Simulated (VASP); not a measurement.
# Self-consistent run: plain input against converged settings

Plain means here: the program's defaults. The error is the difference from a run with the tightest settings of the same material.

| Material | Functional | Tolerance | Stress: error (GPa) | Worst error over its tolerance |
|---|---|---|---|---|
| Ba (I4/mmm) | PBE | stress within 1 GPa | 0.2 | 0.2 |
| RuAl (P4mm) | vdW-DF-cx | stress within 1 GPa | 5.2 | 5.2 |
| BeS (Imm2) | TPSS | stress within 1 GPa | 0.8 | 0.77 |
| AgBr (I4mm) | PBE | stress within 0.2 GPa | 0.83 | 4.1 |
| RbCl (I4mm) | MS2 | stress within 1 GPa | 0.8 | 0.77 |
| GaP (Imm2) | PBEsol | stress within 0.2 GPa | 0.26 | 1.3 |
| Cs (P-3m1) | AM05 | stress within 0.2 GPa | 0.18 | 0.91 |
| CdS (P3m1) | LDA | stress within 0.05 GPa | 1.452 | 29 |
| Mg (I4/mmm) | revPBE | stress within 0.2 GPa | 0.63 | 3.1 |
| MoSe₂ (P3m1) | optB88-vdW | stress within 0.2 GPa | 2.58 | 13 |

6 of the 10 plain inputs miss the tolerance; the largest miss is CdS (P3m1), at 29 times it.

## A tuned input: CdS (P3m1), self-consistent run

LDA, spin-orbit coupling; PAW potentials Cd, S (LDA set).

INCAR:
```
GGA = CA
LSORBIT = T
MAGMOM = 0 0 0 0 0 0 0 0 0 0 0 0
LORBIT = 11
ISMEAR = 0
SIGMA = 0.03
LWAVE = F
LCHARG = F
ISIF = 2
PREC = Normal
LASPH = T
LREAL = F
ALGO = Normal
EDIFF = 1E-5
NELM = 200
GGA_COMPAT = F
ENCUT = 620
EFERMI = MIDGAP
KPAR = 4
NBANDS = 40
ADDGRID = F
NELMDL = -2
```

KPOINTS:
```
Automatic mesh
0
Gamma
  6 6 4
  0 0 0
```

POSCAR:
```
CdS
1.0
    4.1500000000      0.0000000000      0.0000000000
   -2.0750000000      3.5940054257      0.0000000000
    0.0000000000      0.0000000000      6.6696300000
Cd S
2 2
Direct
    0.6666666700      0.3333333300      0.5000000000
    0.3333333300      0.6666666700      0.0000000000
    0.6666666700      0.3333333300      0.8750000000
    0.3333333300      0.6666666700      0.3824217000
```

Commands:
```
cat potpaw_LDA.64/Cd/POTCAR potpaw_LDA.64/S/POTCAR > POTCAR
mpirun -np 4 vasp_ncl > vasp.out
```

Cost: 10 timed runs behind this needed 3.6 to 43 min of wall time each (median 16 min), on 1 to 4 MPI ranks of various AMD EPYC and Intel Xeon processors. Of these: revPBE relaxation, 3.6 min on one MPI rank; AM05 relaxation (2 atoms), 10 min on 2 MPI ranks; vdW-DF-cx relaxation (2 atoms), 12 min on one MPI rank; MS2 relaxation (2 atoms), 23 min on one MPI rank; TPSS relaxation (2 atoms), 29 min on one MPI rank; optB88-vdW relaxation (6 atoms), 43 min on one MPI rank. Launch command of the longest: `mpirun -np 1 vasp_std > vasp.out`. Each time covers all that its run computed. The hosts were shared with other jobs, which can slow a run.
